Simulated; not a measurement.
Working through a phonon calculation by linear response of GaP, space group P6_3mc

With the program's Python interface.

Run as a notebook:

In [1]:
```python
from dataclasses import dataclass
from pathlib import Path

import dft as az
import numpy as np
from pymatgen.core import Lattice, Structure
from pymatgen.io.ase import AseAtomsAdaptor
```

In [2]:
```python
@dataclass
class RunConfig:
    cutoff: int = 470
    scf_tol: float = 1e-10
    filling: str = 'Fermi-Dirac'
    xc: str = 'lda'
    kmesh: tuple[int, ...] = (6, 6, 4)
```

In [3]:
```python
cfg = RunConfig()

pmg_structure = Structure(
    Lattice([[3.841719, 0.0, 0.0], [-1.920859, 3.327026, 0.0], [0.0, 0.0, 6.332933]]),
    ['Ga', 'Ga', 'P', 'P'],
    [
        [2 / 3, 1 / 3, 0.500054],
        [1 / 3, 2 / 3, 5.4e-05],
        [2 / 3, 1 / 3, 0.873946],
        [1 / 3, 2 / 3, 0.373946],
    ],
)
structure = az.Crystal.from_ase(AseAtomsAdaptor.get_atoms(pmg_structure))
```

In [4]:
```python
[site.symbol for site in structure.resolved().sites]
```
Out [4]:
```text
['Ga', 'Ga', 'P', 'P']
```

In [5]:
```python
calculation = (
    structure.calculation()
    .basis(cfg.cutoff)
    .scf(tolerance=cfg.scf_tol)
    .occupations(cfg.filling)
    .functional(cfg.xc)
    .kpoints(*cfg.kmesh)
    .phonons('dfpt', points=[(0, 0, 0), (0.5, 0.5, 0), (0.5, 0, 0.5)])
)
outcome = calculation.run(threads=1, backend='cpu', runs_dir='runs')
ph = outcome.phonons

for q in ph.qpoints:
    print('q =', np.round(q.q_frac, 3), '1/cm:', ' '.join(f'{w:.1f}' for w in q.omega_inv_cm))
```
```text
RunWarning: eigensolver did not converge (k=4): 1 band(s) unlocked after 20 sweeps at ethr=1.00e-12 eV (lowest unlocked band 21, counted from 0; max residual 5.43e-5 eV among the unlocked bands, 5.43e-5 eV over every band); it also stands for any lines of this kind, at other spin channels or k-points, that are folded [...]
q = [0. 0. 0.] 1/cm: -0.0 0.0 0.0 78.0 78.0 225.9 340.4 340.4 348.0 351.6 351.6 358.0
q = [0.5 0.5 0. ] 1/cm: 79.9 101.8 115.9 132.3 204.2 215.0 327.1 333.9 340.1 346.2 368.3 369.4
q = [0.5 0.  0.5] 1/cm: 97.4 97.4 100.2 100.2 228.9 228.9 341.1 341.1 348.8 348.8 351.9 351.9
```

The cell isn't relaxed first, so the values belong to this volume. No non-analytic term is added, so at the zone centre the longitudinal optical modes of a polar crystal aren't split off. This cell is a computed structure, which may not be the phase found in nature. Warnings are shown shortened and without file and line. The structure is taken as given; imaginary modes can come from an unrelaxed or unstable start. Wall time of the script: 2.9 min on 1 thread of Intel(R) Xeon(R) Processor @ 2.30GHz, on a shared host, peak memory 0.95 GiB.
